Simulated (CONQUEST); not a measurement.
Runs of CONQUEST 1.3 on Sc3InC. Symmetry: Pm-3m, No. 221, cubic system. The conventional cell has a = 4.551 Å, b = 4.551 Å, c = 4.551 Å, α = 90.00°, β = 90.00°, γ = 90.00°. Around In (site symmetry m-3m) lie 12 Sc at 3.22 Å. Sc (site symmetry 4/mmm) has 2 C at 2.28 Å as nearest neighbours. Around C (site symmetry m-3m) lie 6 Sc at 2.28 Å. The cell comes from a database or a generator and needn't be the stable form of this composition.

```tsv
task	level	potentials or basis	cell	k mesh	smearing	other keys	gap on the mesh (eV)	pressure (GPa)
density of states	LDA-VWN	PseudoDojo NC LDA, SZ, grid cutoff 150 Ha	edges of the box strained at random at fixed volume	4 × 4 × 5	fermi-dirac 0.1 eV	-	none	-
single point	PBE	PseudoDojo NC PBE, DZP, grid cutoff 150 Ha	as given	6 × 6 × 6	fermi-dirac 0.05 eV	-	none	(a)
density of states	PBEint	PseudoDojo NC PBEsol, SZP, grid cutoff 150 Ha	edges of the box strained at random at fixed volume	4 × 4 × 5	fermi-dirac 0.05 eV	-	none	-
single point	LDA	PseudoDojo NC LDA, DZP, multi-site functions of range 10 bohr, grid cutoff 200 Ha	volume scaled by 0.96	4 × 4 × 4	methfessel-paxton of order 1 0.05 eV	SC.KerkerPreCondition = T	none	-0.8
```

Alike in all rows: no spin polarisation.

Question: Estimate the missing entries.

Answer: (a) 1.3.

Caveats: the basis of atomic orbitals isn't converged, which shifts pressures, moduli and gaps; the atomic basis is small (some runs); the potentials were made for another functional, which shifts forces and pressure (some runs); multi-site functions contract the basis, which raises the energy a little and makes forces and stress less exact (some runs).

A k mesh can miss the band edges, and the runs leave out spin-orbit coupling on In.

A gap of «none» marks a metal or a gap under the smearing width.

Run times: 4 timed runs behind this took 29 s to 3.2 min of wall time each, on one thread of AMD EPYC 9R45 (Zen 5) or Intel Xeon Platinum 8488C (Sapphire Rapids). Among them: PBE single point, 2.4 min; LDA single point, 3.2 min. Launch command of the longest: `Conquest`. Each time covers all that its run computed. The hosts were shared, so the times are rough.
